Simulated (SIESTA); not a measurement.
YS under changes of volume

One of the cells (21.066 Å³/atom); the others are scaled copies at fixed shape and fractional positions:

```
Y S
1.0
     0.00000    2.76182    2.76182
     2.76182    0.00000    2.76182
     2.76182    2.76182    0.00000
Y S
1 1
Direct
  0.50000 0.50000 0.50000
  0.00000 0.00000 0.00000
```

| Quantity | Value |
| --- | --- |
| Program | SIESTA 5.4.2 |
| Functional | PBE |
| Potentials or basis | PseudoDojo 0.4 standard (PBE files) |
| Basis | DZP (energy shift 0.002 Ry; radii capped at 9.5 bohr) |
| Grid cutoff | 800 Ry |
| Energy shift | 0.002 Ry |
| k mesh | 8 × 8 × 8 |
| Occupations | fermi-dirac, width 0.05 eV |
| Spin | no spin polarisation |

```tsv
volume (Å³/atom)	energy over the lowest point (meV/atom)	pressure (GPa)
19.414	?	?
19.827	36.61	8.3
20.240	18.70	5.7
21.066	0.99	1.3
21.479	0.00	-0.5
21.892	3.56	-2.2
```

Task: What does the run at 19.414 Å³/atom give?

Result: Energy over the lowest point 61.55 meV/atom; pressure 11.2 GPa.

Worked out: A Birch-Murnaghan fit of order 3 (a polynomial in V^(-2/3)) to the other rows has its minimum at 21.36 Å³/atom with B0 = V·E''(V) = 94 GPa and B' = 4.4. It gives 61.47 meV/atom at 19.414 Å³/atom, against the run's 61.55, and -dE/dV = 11.1 GPa, against 11.2.

Energies are extrapolated to zero smearing.

Caveats: semicore shells carry a single zeta, which can move pressures by several GPa and volumes by a few percent; the basis of atomic orbitals isn't converged, which shifts pressures, moduli and gaps.

Cost: 6 timed runs behind this (PBE single point; inputs of 2 atoms) needed 44 to 53 s of wall time each (median 49 s), on one thread of Arm Neoverse V2. Launch command of the longest: `siesta YS.fdf > YS.out 2>&1`. The hosts were shared, so the times are rough.
